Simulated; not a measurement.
## NbC (Niobocarbide): single point with PBE

NbC (Niobocarbide):

```xyz
2
Lattice="0.0000 2.2346 2.2346 2.2346 0.0000 2.2346 2.2346 2.2346 0.0000" Properties=species:S:1:pos:R:3 pbc="T T T"
Nb    0.0000    0.0000    0.0000
C     2.2346    2.2346    2.2346
```

```json
{
 "Program": "unnamed code",
 "Task": "single point",
 "Functional": "PBE",
 "Potentials or basis": "all-electron LAPW, scalar-relativistic",
 "Cutoff": "288 eV (chosen from the basis error)",
 "Basis error allowed": "0.001 eV/atom",
 "k mesh": "10 × 10 × 10",
 "Occupations": "gaussian, width 0.03 eV",
 "Spin": "no spin polarisation"
}
```

* Pressure: 3.1 GPa
* Band gap on the k mesh: none (metal or under the smearing width)

Levels at points of the mesh, in eV from the Fermi level:
| k point | band 16 | band 17 | band 18 | band 19 | band 20 | band 21 | band 22 | band 23 |
| --- | --- | --- | --- | --- | --- | --- | --- | --- |
| (0.00, 0.00, 0.00) | -1.16 | -1.16 | -1.16 | -0.07 | -0.07 | -0.07 | 0.50 | 0.50 |
| (0.00, 0.00, -0.50) | -7.40 | -4.97 | -4.97 | 2.29 | 2.29 | 3.72 | 5.93 | 9.08 |
| (0.00, -0.50, -0.50) | -4.03 | -3.70 | -1.16 | -1.16 | 2.14 | 3.39 | 3.39 | 6.63 |

Wall time 5.8 s on 1 thread of Intel(R) Xeon(R) Platinum 8375C CPU @ 2.90GHz (Ice Lake), with other jobs on the host, peak memory 0.32 GiB.
